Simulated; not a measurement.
# TaS2: a line through an energy map

One line of a two-coordinate grid on TaS2 (P6_3/mmc, No. 194; 6 atoms in the cell): c/a of the conventional cell is varied, at volume per atom = 17.652 Å³.

Method: DFT PBEsol+D3(BJ), scalar-relativistic, plane waves, PAW.

72 further runs of the same task are left out: 72 set aside as unsound or not needed.

## (1) The system as given

Symmetry: P6_3/mmc, No. 194, hexagonal system. The conventional cell has a = 3.257 Å, b = 3.257 Å, c = 11.258 Å, α = 90.00°, β = 90.00°, γ = 120.00°. Around Ta (site symmetry -6m2) lie 6 S at 2.44 Å. S (site symmetry 3m) is surrounded by 3 Ta at 2.44 Å.

As a file:

```xyz
6
Lattice="3.2571 0.0000 0.0000 -1.6286 2.8207 0.0000 0.0000 0.0000 11.2575" Properties=species:S:1:pos:R:3 pbc="T T T"
Ta    0.0000    0.0000    2.8144
Ta    0.0000    0.0000    8.4432
S     0.0000    1.8805    1.2534
S     1.6286    0.9402    6.8822
S     0.0000    1.8805    4.3754
S     1.6286    0.9402   10.0041
```

It is the result of an earlier relaxation at this level (volume 17.24 Å³/atom; gap on the mesh: none (metal)).

## (2) The scan

The energy is mapped over volume and the cell's shape.

First coordinate, volume per atom: 11 values from 15.169 to 19.307 Å³. Second coordinate, c/a of the conventional cell: 11 values from 3.064 to 3.899.

Nothing else is relaxed (fractional coordinates fixed). Energies count from the relaxed crystal. Points are written as (first, second).

## (3) The run at (17.652 Å³, 3.064)

input.yaml

```yaml
crystal:
  lattice:
    - [3.4176120869, 0.0, 0.0]
    - [-1.7088060435, 2.9597388875, 0.0]
    - [0.0, 0.0, 10.4705381506]
  atoms:
    - { symbol: Ta, position: [0.0, 0.0, 0.25] }
    - { symbol: Ta, position: [0.0, 0.0, 0.75] }
    - { symbol: S, position: [0.3333333333, 0.6666666667, 0.1113394182] }
    - { symbol: S, position: [0.6666666667, 0.3333333333, 0.6113394182] }
    - { symbol: S, position: [0.3333333333, 0.6666666667, 0.3886605818] }
    - { symbol: S, position: [0.6666666667, 0.3333333333, 0.8886605818] }
basis:
  ecutwfc: 420
kpoints:
  mp_grid: { grid: [15, 15, 4] }
hamiltonian:
  xc: pbesol
  pseudopotentials: { kind: paw }
  dispersion: d3bj
scf:
  occupations: { method: gaussian, width: 0.15 }
output:
  forces: true
  stress: true
  eigenvalues: true
```

Started as:

```bash
> dft run input.yaml --threads 4 --pin off --max-ram 8192MiB --backend cpu --events-out ev --progress --plain --runs-dir out
```

Standard output (excerpt; [...] marks lines left out):

```text
Warning: RAYON_NUM_THREADS=4 ignored (pool sized by the plan → 4); use --threads N
[...]
Pseudopotentials: kind: paw
Pseudopotential: Ta, paw, valence charge 13, recommended cutoff 420 eV (normal), Ta.paw
Pseudopotential: S, paw, valence charge 6, recommended cutoff 420 eV (normal), S.paw
Functional definition: PBEsol
[...]
Crystal: 6 atoms, lattice volume = 105.912 Å³
Basis set: ecut = 420 eV, 2063 PW (Γ), exchange–correlation on 48×48×144 points (8 copies of the dense FFT grid, shifted against one another)
Bands: 31, of which v1, the nominal top of the filled ones, is band 25 counted from 1 (24 counted from 0)
Symmetry: 24 space group operations
Space group: P63/mmc (ITA 194), of the structure as read, at distance tolerance 4.7e-5 Å
k-points: 81 of 900
[...]
SCF iter   1: F=—  HF=-23161.242007 eV  |F-HF|=—  |Δ(HF+E_count)|=         —  Δρ=1.33e-2  dr2=4.21e-1  ethr=1.77e-3  ⟨swp⟩=5.4  Hψ=11178  notcnv=0
[...]
SCF iter   6: F=-23161.177466 eV  HF=-23161.177466 eV  |F-HF|=4.09e-9  |Δ(HF+E_count)|=   1.95e-7  Δρ=6.30e-6  dr2=3.63e-8  ethr=2.00e-10  ⟨swp⟩=9.0  Hψ=13197  notcnv=0
[...]
SCF converged after 6 iterations
Free energy (F): -23161.177466 eV
[...]
E sigma→0 (E₀):  -23161.146447 eV
Entropy (-TS):   -0.062038 eV (-10.340 meV/atom)
Fermi energy:    11.220995 eV
[...]
--- Forces (eV/Å), atoms counted from 1 ---
  atom   1  Ta     0.00000000     0.00000000     0.00000000
  atom   2  Ta    -0.00000000     0.00000000     0.00000000
  atom   3  S      0.00000000     0.00000000    -0.63089680
  atom   4  S     -0.00000000    -0.00000000    -0.63089680
  atom   5  S      0.00000000     0.00000000     0.63089680
  atom   6  S     -0.00000000    -0.00000000     0.63089680
[...]
--- Stress (GPa, compression-positive) ---
       -8.897730       0.000000       0.000000
        0.000000      -8.897730       0.000000
        0.000000       0.000000       9.332003
  P = ⅓ Tr σ = -2.8212 GPa (-28.212 kbar)
--- Band table (eV; the first three rows and the last of 81) ---
[...]
```

It took 6.9 s on 4 threads of Arm Neoverse N1, shared host; peak memory 0.52 GiB.

That is 92 meV/atom from the zero.

## (4) Grid point (17.652 Å³, 3.139)

Changes to input.yaml since step 3:

```diff
@@ -2,5 +2,5 @@
   lattice:
-    - [3.4176120869, 0.0, 0.0]
-    - [-1.7088060435, 2.9597388875, 0.0]
-    - [0.0, 0.0, 10.4705381506]
+    - [3.3902427936, 0.0, 0.0]
+    - [-1.6951213968, 2.9360363843, 0.0]
+    - [0.0, 0.0, 10.6402770077]
   atoms:
@@ -26 +26,5 @@
   eigenvalues: true
+  write_density: true
+  write_potential: true
+  elf: true
+  volumetric_format: npy
```

Started as:

```bash
> dft run input.yaml --threads 4 --pin off --max-ram 8192MiB --backend cpu --events-out ev --progress --plain --runs-dir out
```

Standard output (excerpt; [...] marks lines left out):

```text
Warning: RAYON_NUM_THREADS=4 ignored (pool sized by the plan → 4); use --threads N
[...]
[... 4 set-up lines as earlier in the session ...]
[...]
Crystal: 6 atoms, lattice volume = 105.912 Å³
Basis set: ecut = 420 eV, 2099 PW (Γ), exchange–correlation on 48×48×144 points (8 copies of the dense FFT grid, shifted against one another)
Bands: 31, of which v1, the nominal top of the filled ones, is band 25 counted from 1 (24 counted from 0)
[... 2 set-up lines as earlier in the session ...]
k-points: 81 of 900
[...]
SCF iter   1: F=—  HF=-23161.404359 eV  |F-HF|=—  |Δ(HF+E_count)|=         —  Δρ=1.17e-2  dr2=3.21e-1  ethr=1.77e-3  ⟨swp⟩=5.4  Hψ=11145  notcnv=0
[...]
SCF iter   6: F=-23161.355962 eV  HF=-23161.355962 eV  |F-HF|=5.36e-9  |Δ(HF+E_count)|=   4.02e-7  Δρ=4.65e-6  dr2=1.59e-8  ethr=2.00e-10  ⟨swp⟩=14.4  Hψ=20157  notcnv=0
[...]
SCF converged after 6 iterations
Free energy (F): -23161.355962 eV
[...]
E sigma→0 (E₀):  -23161.326461 eV
Entropy (-TS):   -0.059001 eV (-9.834 meV/atom)
Fermi energy:    11.177850 eV
[...]
--- Forces (eV/Å), atoms counted from 1 ---
  atom   1  Ta     0.00000000    -0.00000000     0.00000000
  atom   2  Ta     0.00000000     0.00000000     0.00000000
  atom   3  S      0.00000000    -0.00000000    -0.48468935
  atom   4  S     -0.00000000     0.00000000    -0.48468935
  atom   5  S      0.00000000    -0.00000000     0.48468935
  atom   6  S     -0.00000000     0.00000000     0.48468935
[...]
--- Stress (GPa, compression-positive) ---
       -7.975810       0.000000       0.000000
       -0.000000      -7.975810       0.000000
        0.000000       0.000000       7.337934
  P = ⅓ Tr σ = -2.8712 GPa (-28.712 kbar)
--- Band table (eV; the first three rows and the last of 81) ---
[...]
```

Run time: 8.1 s. Hardware: 4 threads of Arm Neoverse N1, shared host; peak memory 0.53 GiB.

Density in a lattice plane of the grid's cell (edges 3.39 and 10.64 Å, at 0.000 of the third edge), which holds Ta.

Ten even steps from '0' (0.03 e/Å³) to '9' (4.37 e/Å³):
```
00000000
00001000
00000000
86100016
79300039
86100016
00000000
00001000
00000000
00000000
00000000
00001000
00000000
86100016
79300039
86100016
00000000
00001000
00000000
00000000
```
Columns run along the first of these edges and rows up along the second, over one cell in 8 and 20 even steps from the bottom left corner. Atoms in the plane (fractional): Ta at (0.00, 0.25), Ta at (0.00, 0.75).

ELF in the same plane.

Ten even steps from '0' (0.01) to '9' (0.75):
```
01367631
12699962
22599952
99346439
08623268
99346439
22599952
12699962
01367631
00011100
01367631
12699962
22599952
99346439
08623268
99346439
22599952
12699962
01367631
00011100
```
Columns run along the first of these edges and rows up along the second, over one cell in 8 and 20 even steps from the bottom left corner. Atoms in the plane (fractional): Ta at (0.00, 0.25), Ta at (0.00, 0.75).

Both are smooth fields of the valence electrons: close to the nuclei they are not physical.

Maxima of ELF outside the ion cores: 0.93 in the shell around S, 0.8 Å from S.

On the map this point reads 62 meV/atom.

## (5) Point (17.652 Å³, 3.215)

Changes to input.yaml since step 4:

```diff
@@ -2,5 +2,5 @@
   lattice:
-    - [3.3902427936, 0.0, 0.0]
-    - [-1.6951213968, 2.9360363843, 0.0]
-    - [0.0, 0.0, 10.6402770077]
+    - [3.36310183, 0.0, 0.0]
+    - [-1.681550915, 2.9125316203, 0.0]
+    - [0.0, 0.0, 10.8127086937]
   atoms:
@@ -26,5 +26 @@
   eigenvalues: true
-  write_density: true
-  write_potential: true
-  elf: true
-  volumetric_format: npy
```

Started as:

```bash
> dft run input.yaml --threads 4 --pin off --max-ram 8192MiB --backend cpu --events-out ev --progress --plain --runs-dir out
```

Standard output (excerpt; [...] marks lines left out):

```text
[...]
SCF converged after 6 iterations
Free energy (F): -23161.502014 eV
[...]
E sigma→0 (E₀):  -23161.474407 eV
Entropy (-TS):   -0.055216 eV (-9.203 meV/atom)
Fermi energy:    11.137939 eV
[...]
--- Forces (eV/Å), atoms counted from 1 ---
  atom   1  Ta    -0.00000000     0.00000000    -0.00000000
  atom   2  Ta    -0.00000000    -0.00000000     0.00000000
  atom   3  S      0.00000000     0.00000000    -0.31283049
  atom   4  S      0.00000000    -0.00000000    -0.31283049
  atom   5  S      0.00000000     0.00000000     0.31283049
  atom   6  S      0.00000000    -0.00000000     0.31283049
[...]
--- Stress (GPa, compression-positive) ---
       -7.013089       0.000000      -0.000000
        0.000000      -7.013089      -0.000000
       -0.000000      -0.000000       5.092915
  P = ⅓ Tr σ = -2.9778 GPa (-29.778 kbar)
--- Band table (eV; the first three rows and the last of 81) ---
[...]
```

It took 6.6 s on 4 threads of Arm Neoverse N1, shared host; peak memory 0.52 GiB.

That is 37 meV/atom from the zero.

## (6) Point (17.652 Å³, 3.294)

Changes to input.yaml since step 5:

```diff
@@ -2,5 +2,5 @@
   lattice:
-    - [3.36310183, 0.0, 0.0]
-    - [-1.681550915, 2.9125316203, 0.0]
-    - [0.0, 0.0, 10.8127086937]
+    - [3.3361678627, 0.0, 0.0]
+    - [-1.6680839314, 2.8892061204, 0.0]
+    - [0.0, 0.0, 10.9880024727]
   atoms:
```

Started as:

```bash
> dft run input.yaml --threads 4 --pin off --max-ram 8192MiB --backend cpu --events-out ev --progress --plain --runs-dir out
```

Standard output (excerpt; [...] marks lines left out):

```text
[...]
SCF converged after 6 iterations
Free energy (F): -23161.611322 eV
[...]
E sigma→0 (E₀):  -23161.585509 eV
Entropy (-TS):   -0.051627 eV (-8.604 meV/atom)
Fermi energy:    11.105312 eV
[...]
--- Forces (eV/Å), atoms counted from 1 ---
  atom   1  Ta     0.00000000     0.00000000     0.00000000
  atom   2  Ta     0.00000000    -0.00000000     0.00000000
  atom   3  S      0.00000000     0.00000000    -0.11135530
  atom   4  S     -0.00000000    -0.00000000    -0.11135530
  atom   5  S      0.00000000     0.00000000     0.11135530
  atom   6  S     -0.00000000    -0.00000000     0.11135530
[...]
--- Stress (GPa, compression-positive) ---
       -5.926209      -0.000000       0.000000
       -0.000000      -5.926209       0.000000
        0.000000       0.000000       2.432552
  P = ⅓ Tr σ = -3.1400 GPa (-31.400 kbar)
--- Band table (eV; the first three rows and the last of 81) ---
[...]
```

It took 6.6 s on 4 threads of Arm Neoverse N1, shared host; peak memory 0.53 GiB.

Energy on the map's scale: 19 meV/atom.

## (7) The run at (17.652 Å³, 3.374)

Changes to input.yaml since step 6:

```diff
@@ -2,5 +2,5 @@
   lattice:
-    - [3.3361678627, 0.0, 0.0]
-    - [-1.6680839314, 2.8892061204, 0.0]
-    - [0.0, 0.0, 10.9880024727]
+    - [3.3094877437, 0.0, 0.0]
+    - [-1.6547438718, 2.8661004595, 0.0]
+    - [0.0, 0.0, 11.1658806984]
   atoms:
```

Started as:

```bash
> dft run input.yaml --threads 4 --pin off --max-ram 8192MiB --backend cpu --events-out ev --progress --plain --runs-dir out
```

Standard output (excerpt; [...] marks lines left out):

```text
Warning: RAYON_NUM_THREADS=4 ignored (pool sized by the plan → 4); use --threads N
[...]
[... 4 set-up lines as earlier in the session ...]
[...]
Crystal: 6 atoms, lattice volume = 105.912 Å³
Basis set: ecut = 420 eV, 2101 PW (Γ), exchange–correlation on 48×48×150 points (8 copies of the dense FFT grid, shifted against one another)
Bands: 31, of which v1, the nominal top of the filled ones, is band 25 counted from 1 (24 counted from 0)
[... 2 set-up lines as earlier in the session ...]
k-points: 81 of 900
[...]
SCF iter   1: F=—  HF=-23161.698411 eV  |F-HF|=—  |Δ(HF+E_count)|=         —  Δρ=8.47e-3  dr2=1.46e-1  ethr=1.77e-3  ⟨swp⟩=5.3  Hψ=11126  notcnv=0
[...]
SCF iter   7: F=-23161.678185 eV  HF=-23161.678185 eV  |F-HF|=6.26e-10  |Δ(HF+E_count)|=   2.96e-8  Δρ=2.15e-6  dr2=7.35e-9  ethr=2.00e-10  ⟨swp⟩=9.3  Hψ=10661  notcnv=0
[...]
SCF converged after 7 iterations
Free energy (F): -23161.678185 eV
[...]
E sigma→0 (E₀):  -23161.653024 eV
Entropy (-TS):   -0.050323 eV (-8.387 meV/atom)
Fermi energy:    11.077256 eV
[...]
--- Forces (eV/Å), atoms counted from 1 ---
  atom   1  Ta     0.00000000    -0.00000000     0.00000000
  atom   2  Ta    -0.00000000     0.00000000     0.00000000
  atom   3  S      0.00000000    -0.00000000     0.11009499
  atom   4  S     -0.00000000     0.00000000     0.11009499
  atom   5  S      0.00000000    -0.00000000    -0.11009499
  atom   6  S     -0.00000000     0.00000000    -0.11009499
[...]
--- Stress (GPa, compression-positive) ---
       -4.720505      -0.000000       0.000000
        0.000000      -4.720505       0.000000
        0.000000       0.000000      -0.527224
  P = ⅓ Tr σ = -3.3227 GPa (-33.227 kbar)
--- Band table (eV; the first three rows and the last of 81) ---
[...]
```

Wall time 6.9 s (4 threads of Arm Neoverse N1, shared host); peak memory 0.53 GiB.

That is 8 meV/atom from the zero.

(Continued in part 2 of 2.)
